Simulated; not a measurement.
A run of the program:

Contents of input.yaml:

```yaml
crystal:
  lattice:
    - [3.3385202152, 0.0, 0.0]
    - [-1.6692601076, 2.8912433174, 0.0]
    - [0.0, 0.0, 12.55107349]
  atoms:
    - { symbol: Ta, position: [0.0, 0.0, 0.75] }
    - { symbol: Ta, position: [0.0, 0.0, 0.25] }
    - { symbol: S, position: [0.3333333333, 0.6666666667, 0.37346722] }
    - { symbol: S, position: [0.6666666667, 0.3333333333, 0.87346722] }
    - { symbol: S, position: [0.6666666667, 0.3333333333, 0.62653278] }
    - { symbol: S, position: [0.3333333333, 0.6666666667, 0.12653278] }
hamiltonian:
  xc: pbe
  pseudopotentials: { kind: paw_fr }
magnetization:
  noncollinear: true
  spin_orbit: true
kpoints:
  mp_grid: { grid: [7, 7, 3] }
  band_path:
    path:
      - [[0.0, 0.0, 0.0], [0.5, 0.0, 0.0], [0.3333333333, 0.3333333333, 0.0], [0.0, 0.0, 0.0], [0.0, 0.0, 0.5], [0.5, 0.0, 0.5], [0.3333333333, 0.3333333333, 0.5], [0.0, 0.0, 0.5]]
      - [[0.5, 0.0, 0.5], [0.5, 0.0, 0.0]]
      - [[0.3333333333, 0.3333333333, 0.0], [0.3333333333, 0.3333333333, 0.5]]
    npoints: 14
scf:
  occupations: { method: fermi_dirac, width: 0.05 }
  n_extra_bands: 15
output:
  forces: true
  stress: true
  eigenvalues: true
  fatbands: true
  write_density: true
  write_potential: true
  elf: true
  volumetric_format: npy
```

Potentials or basis: built-in PAW.

The run is started by

```sh
$ dft run input.yaml --threads 2 --pin off --max-ram 5632MiB --backend cpu --events-out ev --progress --plain --runs-dir out
```

Hardware: 2 threads of Intel(R) Xeon(R) Processor @ 2.50GHz (Skylake/Cascade Lake), with other jobs on the host.

Problem. How long does it take, and how much memory?

Solution. Wall time 3.4 min on 2 threads of Intel(R) Xeon(R) Processor @ 2.50GHz (Skylake/Cascade Lake), on a shared host, peak memory 1.3 GiB. Counts: scf iterations 10, plane waves 2393, k points 16, bands 65.
